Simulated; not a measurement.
# Zone-centre modes in Ti2O

These are results of DFT r2SCAN+U, scalar-relativistic, plane waves, PAW, not measurements. Cutoff 500 eV, Γ-centred 18×18×10 k-points, Gaussian smearing of 0.15 eV. U_eff on d shells: Ti 4 eV. No spin polarisation.

Reference structure (relaxed at this level; it needn't be the usual structure):

```xyz
3
Lattice="2.9688 0.0000 0.0000 -1.4844 2.5711 0.0000 0.0000 0.0000 4.8887" Properties=species:S:1:pos:R:3 pbc="T T T"
Ti    1.4844    0.8570    1.3237
Ti    0.0000    1.7140    3.5651
O     0.0000    0.0000    0.0000
```

Harmonic modes by finite displacements of 0.02 Å, without the LO–TO term.

At this geometry, is the structure stable against these modes?

Yes: no mode is imaginary beyond 10 cm⁻¹, and only the three translations lie near zero.

List the wavenumbers in cm⁻¹.

0, 0, 0, 168, 168, 304, 362, 362, 423.

Cost: 1 run of about 5.1 core-minutes, on Intel Xeon 6975P-C (Granite Rapids) (shared hosts).